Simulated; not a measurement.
**Understanding Ce2O2S-type Gd2SO2 from first principles**

**What was measured.** A measured cell of trigonal Gd2SO2 (space group P-3m1) at 293 K, from the Crystallography Open Database (2022, doi:10.1021/acs.chemmater.1c04105), has a, c = 3.853, 6.666 Å and 17.15 Å³/atom.

Level of theory: DFT, HSE06, scalar-relativistic, collinear spin; plane waves to 420 eV with PAW datasets, Γ-centred 6×6×4 mesh, 0.05 eV Gaussian smearing. The datasets are the program's generated set soft_2.

The start was a prototype's sites filled with these elements; the Crystallography Open Database holds the compound in this structure.

The relaxed structure (symmetry read at 0.01 Å). It takes space group P-3m1 (No. 164, trigonal). The conventional cell has a = 3.853 Å, b = 3.853 Å, c = 6.663 Å, α = 90.00°, β = 90.00°, γ = 120.00°. Gd (site symmetry 3m) has 4 O at 2.30 to 2.32 Å as nearest neighbours. Around O (site symmetry 3m) lie 4 Gd at 2.30 to 2.32 Å. S (site symmetry -3m) is surrounded by 6 Gd at 2.91 Å and 6 O at 3.32 Å. (Shells end 15 % past the nearest neighbour.)

Results at this level of theory:

* Volume: 17.13 Å³/atom
* Band gap: 3.81 eV
* Smallest direct gap: 4.19 eV (over both spins)
* Magnetic state: ferromagnetic (the only order tried)
* Site spin moments: Gd 6.88 μB
* Spin moment of the cell: 14.00 μB
* f electrons (orthogonalised atomic orbitals): Gd 7.06
* Bulk modulus (Birch–Murnaghan): 129 GPa

Formal charges Gd³⁺, O²⁻, S²⁻ leave Gd³⁺ with an open 4f⁷ shell. A part-filled shell gives a gap only if something splits it: here on each such atom exchange fills one spin channel and leaves the other empty, so the half-filled shell acts almost as a closed one, and the gap is 3.81 eV.

Problem. What kind of gap is it?

Solution. It is indirect: 3.81 eV, against 4.19 eV for the smallest direct gap. Within 0.6 eV of the edges the projected states are 74 % S 3p at the top of the valence band and 81 % Gd 5d at the bottom of the conduction band. The valence edge mixes anion p with metal states, so the bond is partly covalent and the gap isn't a plain transfer from S to Gd.

Hund's first rule gives Gd³⁺ with 7 f electrons 7 unpaired spins, a spin moment of 7 μB; the run has 6.88 μB on Gd (atomic spheres) and 7.06 f electrons on orthogonalised orbitals. The moment is close to the ion's, so in this run the shell is localised and nearly fully polarised.

Problem. How stiff is it, in energy terms?

Solution. B0·V0 = 128.8 GPa × 17.13 Å³ = 13.77 eV/atom sets the scale: near the minimum ΔE ≈ ½ B0 V0 x², with x = V/V0 − 1, and a pressure of 1.3 GPa squeezes the volume by about 1 %. At the ends of the curve: x = −4.0 % predicts 11.0 meV/atom and the run gives 11.8; x = +4.0 % predicts 11.1 meV/atom and the run gives 10.3. The lopsidedness is anharmonic: atoms resist being pushed together more than being pulled apart.

**Against experiment.** HSE06 gives 3.853, 6.663 Å and 17.13 Å³/atom, −0.1 % in volume (−0.0 % in length) from the database's cell. Agreement this close is partly luck: the calculation is for a static lattice, the crystal has zero-point motion and thermal expansion.

Under the hybrid only the volume was relaxed: the cell's shape and the atoms' positions come from a cheaper relaxation on a coarse mesh. No spin–orbit coupling, a notable omission for heavy elements. The run wasn't fully tested for a lower electronic state. Pressures of hybrids are less tightly converged. Site moments are of spin, integrated over atomic spheres. No antiparallel order was tried.

Run times: 5 of the runs behind this (HSE06 single point; inputs of 5 atoms) took 2 to 17 min of wall time each (median 2.1 min), on 4 threads of Arm Neoverse V1. Launch command: `dft run input.yaml --threads 4 --pin off --max-ram 8192MiB --backend cpu --events-out ev --progress --plain --runs-dir out`. The hosts were shared, and the program was a development build.
